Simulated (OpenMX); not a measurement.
# Zn (P6_3/mmc) in OpenMX: a series of runs

One crystal, Zn, is run at these levels: PBE; tasks: single point.

All numbers are computed with OpenMX 3.8.5; they aren't measurements. Logs are shortened: lines on timing, memory, paths and dates and some standing lists are left out, and cuts for length are marked.

**1. The crystal as given**

Symmetry: P6_3/mmc, No. 194, hexagonal system. Conventional cell: a = 2.597 Å, b = 2.597 Å, c = 4.830 Å, α = 90.00°, β = 90.00°, γ = 120.00°. Zn (site symmetry -6m2) is surrounded by 12 Zn at 2.60 to 2.84 Å.

**2. Single point, PBE**

Zn.dat

```
System.CurrrentDirectory             ./
System.Name                          Zn
DATA.PATH                            ./DFT_DATA13
level.of.stdout                      1
level.of.fileout                     1
Species.Number                       1
<Definition.of.Atomic.Species
  Zn  Zn6.0H-s3p2d2          Zn_PBE13H
Definition.of.Atomic.Species>

Atoms.Number                         2
Atoms.SpeciesAndCoordinates.Unit     FRAC
<Atoms.SpeciesAndCoordinates
    1  Zn    0.6666666667    0.3333333333    0.7500000000  10.000 10.000
    2  Zn    0.3333333333    0.6666666667    0.2500000000  10.000 10.000
Atoms.SpeciesAndCoordinates>

Atoms.UnitVectors.Unit               Ang
<Atoms.UnitVectors
     2.5968121660    0.0000000000    0.0000000000
    -1.2984060830    2.2489053046    0.0000000000
     0.0000000000    0.0000000000    4.8298761110
Atoms.UnitVectors>

scf.XcType                           GGA-PBE
scf.SpinPolarization                 off
scf.ElectronicTemperature            580.226
scf.energycutoff                     500.0
scf.maxIter                          100
scf.EigenvalueSolver                 band
scf.Kgrid                            9 9 5
scf.Mixing.Type                      rmm-diisk
scf.Init.Mixing.Weight               0.05
scf.Min.Mixing.Weight                0.001
scf.Max.Mixing.Weight                0.3
scf.Mixing.History                   25
scf.Mixing.StartPulay                8
scf.criterion                        1.0e-8
scf.stress.tensor                    on
MD.Type                              nomd
```

Potentials or basis: OpenMX 2013 PBE set, Zn6.0H-s3p2d2, grid cutoff 500 Ry.

The run is started by

```
$ openmx Zn.dat -nt 1 > Zn.std
```

Zn.out:

```text
Required cutoff energy (Ryd) for 3D-grids = 500.0000
      Used cutoff energy (Ryd) for 3D-grids = 491.8155, 491.8155, 485.2774
  Num. of grids of a-, b-, and c-axes = 30, 30, 64

  Num.Grid1.    30
  Num.Grid2.    30
  Num.Grid3.    64

  Cell_Volume =    190.346197002357 (Bohr^3)
  GridVol     =      0.003304621476 (Bohr^3)
  Cell vectors (bohr) of the grid cell (gtv)
    gtv_a =  0.163575447918,  0.000000000000,  0.000000000000
    gtv_b = -0.081787723959,  0.141660493332,  0.000000000000
    gtv_c =  0.000000000000,  0.000000000000,  0.142611600134
    |gtv_a| =  0.163575447918
    |gtv_b| =  0.163575447918
    |gtv_c| =  0.142611600134

***********************************************************

***********************************************************
                  SCF history at MD= 1
***********************************************************

   SCF=   1  NormRD=  1.000000000000  Uele= -63.443177490449
   SCF=   2  NormRD=  0.909356619432  Uele= -63.615106941529
   SCF=   3  NormRD=  0.479190313821  Uele= -64.383122707345
   SCF=   4  NormRD=  0.304658054653  Uele= -64.746801043329
   SCF=   5  NormRD=  0.217180749236  Uele= -64.914649943095
   SCF=   6  NormRD=  0.159376422393  Uele= -64.996320489187
   SCF=   7  NormRD=  0.117028725883  Uele= -65.038353885134
   SCF=   8  NormRD=  0.085505456655  Uele= -65.061354322786
   SCF=   9  NormRD=  0.004501142986  Uele= -65.095010754530
   SCF=  10  NormRD=  0.000533329929  Uele= -65.100523068783
   SCF=  11  NormRD=  0.000014332108  Uele= -65.100442861021
   SCF=  12  NormRD=  0.000000637744  Uele= -65.100460372954
   SCF=  13  NormRD=  0.000000007648  Uele= -65.100459389585
   SCF=  14  NormRD=  0.000000000467  Uele= -65.100459380588

***********************************************************
        Total energy (Hartree) at MD = 1
***********************************************************

  Uele.        -65.100459380588

  Ukin.        235.317179182072
  UH0.       -3710.570640265969
  UH1.           0.007477906270
  Una.        -179.270515129718
  Unl.         -65.022158037933
  Uxc0.        -22.761590626299
  Uxc1.        -22.761590626299
  Ucore.      3319.465364529526
  Uhub.          0.000000000000
  Ucs.           0.000000000000
  Uzs.           0.000000000000
  Uzo.           0.000000000000
[... 138 lines left out ...]

  Total spin moment (muB)   0.000000000

                    Up spin      Down spin     Sum           Diff
      1   Zn     10.000000000 10.000000000  20.000000000   0.000000000
      2   Zn     10.000000000 10.000000000  20.000000000   0.000000000

 Sum of MulP: up   =    20.00000 down          =    20.00000
              total=    40.00000 ideal(neutral)=    40.00000

  Decomposed Mulliken populations

    1   Zn          Up spin      Down spin     Sum           Diff
            multiple
  s           0    0.999369147  0.999369147   1.998738295   0.000000000
   sum over m      0.999369147  0.999369147   1.998738295   0.000000000
  s           1    0.473082969  0.473082969   0.946165937   0.000000000
   sum over m      0.473082969  0.473082969   0.946165937   0.000000000
  s           2   -0.005911299 -0.005911299  -0.011822599   0.000000000
   sum over m     -0.005911299 -0.005911299  -0.011822599   0.000000000
   sum over m+mul  1.466540817  1.466540817   2.933081633   0.000000000
  px          0    0.998901095  0.998901095   1.997802189   0.000000000
  py          0    0.998915155  0.998915155   1.997830311   0.000000000
  pz          0    0.999211946  0.999211946   1.998423892   0.000000000
   sum over m      2.997028196  2.997028196   5.994056392   0.000000000
  px          1    0.188041046  0.188041046   0.376082092   0.000000000
  py          1    0.188419740  0.188419740   0.376839480   0.000000000
  pz          1    0.161606524  0.161606524   0.323213049   0.000000000
   sum over m      0.538067310  0.538067310   1.076134620   0.000000000
   sum over m+mul  3.535095506  3.535095506   7.070191013   0.000000000
  d3z^2-r^2   0    0.986857934  0.986857934   1.973715867   0.000000000
  dx^2-y^2    0    0.984313565  0.984313565   1.968627130   0.000000000
  dxy         0    0.984408706  0.984408706   1.968817412   0.000000000
  dxz         0    0.991361065  0.991361065   1.982722130   0.000000000
  dyz         0    0.991354070  0.991354070   1.982708141   0.000000000
   sum over m      4.938295340  4.938295340   9.876590679   0.000000000
  d3z^2-r^2   1    0.011380980  0.011380980   0.022761960   0.000000000
  dx^2-y^2    1    0.011197670  0.011197670   0.022395340   0.000000000
  dxy         1    0.011311790  0.011311790   0.022623581   0.000000000
  dxz         1    0.013095024  0.013095024   0.026190049   0.000000000
  dyz         1    0.013082873  0.013082873   0.026165746   0.000000000
   sum over m      0.060068337  0.060068337   0.120136675   0.000000000
   sum over m+mul  4.998363677  4.998363677   9.996727354   0.000000000

    2   Zn          Up spin      Down spin     Sum           Diff
            multiple
  s           0    0.999369147  0.999369147   1.998738295   0.000000000
   sum over m      0.999369147  0.999369147   1.998738295   0.000000000
  s           1    0.473082969  0.473082969   0.946165937   0.000000000
   sum over m      0.473082969  0.473082969   0.946165937   0.000000000
  s           2   -0.005911299 -0.005911299  -0.011822599   0.000000000
   sum over m     -0.005911299 -0.005911299  -0.011822599   0.000000000
   sum over m+mul  1.466540817  1.466540817   2.933081633   0.000000000
  px          0    0.998901095  0.998901095   1.997802189   0.000000000
  py          0    0.998915155  0.998915155   1.997830311   0.000000000
  pz          0    0.999211946  0.999211946   1.998423892   0.000000000
   sum over m      2.997028196  2.997028196   5.994056392   0.000000000
  px          1    0.188041046  0.188041046   0.376082092   0.000000000
  py          1    0.188419740  0.188419740   0.376839480   0.000000000
  pz          1    0.161606524  0.161606524   0.323213049   0.000000000
   sum over m      0.538067310  0.538067310   1.076134620   0.000000000
   sum over m+mul  3.535095506  3.535095506   7.070191013   0.000000000
  d3z^2-r^2   0    0.986857934  0.986857934   1.973715867   0.000000000
  dx^2-y^2    0    0.984313565  0.984313565   1.968627130   0.000000000
  dxy         0    0.984408706  0.984408706   1.968817412   0.000000000
  dxz         0    0.991361065  0.991361065   1.982722130   0.000000000
  dyz         0    0.991354070  0.991354070   1.982708141   0.000000000
   sum over m      4.938295340  4.938295340   9.876590679   0.000000000
  d3z^2-r^2   1    0.011380980  0.011380980   0.022761960   0.000000000
  dx^2-y^2    1    0.011197670  0.011197670   0.022395340   0.000000000
  dxy         1    0.011311790  0.011311790   0.022623581   0.000000000
  dxz         1    0.013095024  0.013095024   0.026190049   0.000000000
  dyz         1    0.013082873  0.013082873   0.026165746   0.000000000
   sum over m      0.060068337  0.060068337   0.120136675   0.000000000
   sum over m+mul  4.998363677  4.998363677   9.996727354   0.000000000

***********************************************************
       xyz-coordinates (Ang) and forces (Hartree/Bohr)
***********************************************************

<coordinates.forces
  2
    1    Zn     1.29841   0.74964   3.62241   0.000043809396 -0.000105273939  0.000000000172
    2    Zn    -0.00000   1.49927   1.20747  -0.000043809402  0.000105273939 -0.000000000172
coordinates.forces>

***********************************************************
       Fractional coordinates of the final structure
***********************************************************

     1     Zn     0.66666666670000   0.33333333330000   0.75000000000000
     2     Zn     0.33333333330000   0.66666666670000   0.25000000000000
```

Zn.std:

```text
*******************************************************
 Welcome to OpenMX   Ver. 3.8.5
 Copyright (C), 2002-2014, T. Ozaki
 OpenMX comes with ABSOLUTELY NO WARRANTY.
 This is free software, and you are welcome to
 redistribute it under the constitution of the GNU-GPL.
*******************************************************
[... 210 lines left out ...]
  Uzs   =       0.000000000000
  Uzo   =       0.000000000000
  Uef   =       0.000000000000
  UvdW  =       0.000000000000
  Utot  =    -445.596473068350

*******************************************************
             MD or geometry opt. at MD = 1
*******************************************************

outputting data on grids to files...

The calculation was normally finished.
```

Wall time 47 s (1 thread of Arm Neoverse V2, shared host); peak memory 0.54 GiB.

What came out:

* Free energy: -12125.3084 eV
* Pressure: 8.8 GPa
* Largest force: 0.006 eV/Å
* Band gap on the k mesh: none (metal or under the smearing width)

Forces in eV/Å, atoms in the order of the input:
```
Zn   0.002 -0.005  0.000
Zn  -0.002  0.005  0.000
```

Caveat: the basis of atomic orbitals isn't converged, which shifts pressures, moduli and gaps.

**3. Single point, PBE**

This run uses another cell than the first one, of 14.72 Å³/atom, 1.043 times its volume.

Zn.dat, as its differences from that of step 2:

```diff
@@ -19,5 +19,5 @@
 <Atoms.UnitVectors
-     2.5968121660    0.0000000000    0.0000000000
-    -1.2984060830    2.2489053046    0.0000000000
-     0.0000000000    0.0000000000    4.8298761110
+     2.6339144954    0.0000000000    0.0000000000
+    -1.3169572477    2.2810368644    0.0000000000
+     0.0000000000    0.0000000000    4.8988836645
 Atoms.UnitVectors>
```

Potentials or basis: OpenMX 2013 PBE set, Zn6.0H-s3p2d2, grid cutoff 500 Ry.

The run is started by

```
$ openmx Zn.dat -nt 1 > Zn.std
```

Wall time 49 s (1 thread of Arm Neoverse V2, shared host); peak memory 0.53 GiB.

Results (log left out):

```yaml
Free_energy: -12125.3586 eV
Pressure: 4.5 GPa
Largest_force: 0.005 eV/Å
Band_gap_on_the_k_mesh: none (metal or under the smearing width)
```

Forces on the atoms (eV/Å):
```
Zn   0.002 -0.005  0.000
Zn  -0.002  0.005  0.000
```

Levels at points of the mesh, in eV from the Fermi level:
```tsv
k point	band 18	band 19	band 20	band 21	band 22	band 23
(0.00, 0.00, 0.00)	-7.63	-7.63	-4.10	-3.29	14.58	18.14
```

Caveat: the basis of atomic orbitals isn't converged, which shifts pressures, moduli and gaps.
